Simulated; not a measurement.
A plane-wave DFT run (scalar-relativistic PAW potentials unless the input names others): input and command.

```yaml
crystal:
  lattice:
    - [1.9052976451, 1.1000241083, 3.0543332198]
    - [-1.9052976451, 1.1000241083, 3.0543332198]
    - [0.0, -2.2000482165, 3.0543332198]
  atoms:
    - { symbol: Cu, position: [0.01130603, 0.01130603, 0.01130603] }
    - { symbol: Cl, position: [0.75569264, 0.75569264, 0.75569264] }
basis:
  ecutwfc: 420
kpoints:
  mp_grid: { grid: [12, 12, 12] }
hamiltonian:
  xc: pbe
scf:
  occupations: { method: gaussian, width: 0.02 }
  n_extra_bands: 32
output:
  forces: true
  eigenvalues: true
  stress: true
```

```bash
dft run input.yaml --threads 1 --pin off --max-ram 2560MiB --backend cpu --events-out ev --progress --plain --runs-dir out
```

Abridged log:
```
scf.n_extra_bands = 32 over 13 filled bands (N_el = 26.0): the run solves 45 bands
Pseudopotentials: kind: paw
Pseudopotential: Cu, paw, valence charge 19, recommended cutoff 420 eV (normal)
Pseudopotential: Cl, paw, valence charge 7, recommended cutoff 420 eV (normal)
Functional definition: PBE
Crystal: 2 atoms, lattice volume = 38.409 Å³
Basis set: ecut = 420 eV, 737 PW (Γ), exchange–correlation on 54×54×54 points (8 copies of the dense FFT grid, shifted against one another)
Bands: 45, of which v1, the nominal top of the filled ones, is band 13 counted from 1 (12 counted from 0)
Symmetry: 6 space group operations
Space group: R3m (ITA 160), of the structure as read, at distance tolerance 3.4e-5 Å
k-points: 189 of 1728 (time reversal used)
Initial density: superposition of atomic densities (neutral atoms: chi_scale 0, normalization atom), corrected by the library's trained network
Initial wavefunctions: pseudopotential atomic-orbital guess
Functional: x = pbe(κ = 0.804, μ = 0.21951497), c = pbe(β = 0.06672455)
SCF iter   1: F=—  HF=-7705.420435 eV  |F-HF|=—  |Δ(HF+E_count)|=         —  Δρ=5.83e-4  dr2=6.95e-5  ethr=1.77e-3  ⟨swp⟩=6.6  Hψ=39953  notcnv=0  defer=2214
SCF iter   2: F=—  HF=-7705.420866 eV  |F-HF|=—  |Δ(HF+E_count)|=   4.32e-4  Δρ=3.80e-4  dr2=3.28e-5  ethr=2.67e-7  ⟨swp⟩=2.9  Hψ=13654  notcnv=0  defer=4635
SCF iter   3: F=—  HF=-7705.420944 eV  |F-HF|=—  |Δ(HF+E_count)|=   7.78e-5  Δρ=8.31e-4  dr2=1.80e-4  ethr=1.26e-7  ⟨swp⟩=2.0  Hψ=6317  notcnv=0  defer=4635  recentre
SCF iter   4: F=—  HF=-7705.420900 eV  |F-HF|=—  |Δ(HF+E_count)|=   4.37e-5  Δρ=6.70e-5  dr2=9.63e-7  ethr=1.26e-7  ⟨swp⟩=2.0  Hψ=5726  notcnv=0  defer=4635
SCF iter   5: F=—  HF=-7705.420905 eV  |F-HF|=—  |Δ(HF+E_count)|=   4.74e-6  Δρ=1.34e-4  dr2=4.40e-6  ethr=3.70e-9  ⟨swp⟩=2.0  Hψ=5882  notcnv=0  defer=4635
SCF iter   6: F=—  HF=-7705.420904 eV  |F-HF|=—  |Δ(HF+E_count)|=   6.35e-7  Δρ=3.45e-5  dr2=2.93e-7  ethr=3.70e-9  ⟨swp⟩=2.0  Hψ=5725  notcnv=0  defer=4635
SCF iter   7: F=-7705.420904 eV  HF=-7705.420904 eV  |F-HF|=1.97e-8  |Δ(HF+E_count)|=   1.91e-8  Δρ=9.45e-6  dr2=2.31e-8  ethr=3.85e-10  ⟨swp⟩=9.8  Hψ=47344  notcnv=0
SCF 1 converged in 7 iterations: F = -7705.420904 eV  dr2 = 2.31e-8
SCF converged after 7 iterations
Free energy (F): -7705.420904 eV
Harris-Foulkes:  -7705.420904 eV  (|F-HF|=1.97e-8)
Internal energy: -7705.420904 eV  (E = F + TS)
E sigma→0 (E₀):  -7705.420904 eV
Fermi energy:    8.097477 eV
--- Forces (eV/Å), atoms counted from 1 ---
  atom   1  Cu     0.00000000     0.00000000    -0.01971115
  atom   2  Cl     0.00000000     0.00000000     0.01971009
--- Stress (GPa, compression-positive) ---
        1.934460       0.000000       0.000000
        0.000000       1.934460       0.000000
        0.000000       0.000000       2.182633
  P = ⅓ Tr σ = 2.0172 GPa (20.172 kbar)
```

Apart from outputs, the input differs from a reference run on usual settings in scf.n_extra_bands: not typed → 32. The reference, at the same geometry (not necessarily relaxed), gave pressure 2.02 GPa, largest force 0.020 eV/Å, gap on the mesh 0.58 eV. This run converged in 7 SCF iterations (reference: 7) with an energy at zero smearing within 0.01 meV/atom of the reference's, pressure 2.02 GPa, largest force 0.020 eV/Å, gap on the mesh 0.58 eV.

It took 31 s on 1 thread of Arm Neoverse V1 (shared host), peak memory 0.55 GiB.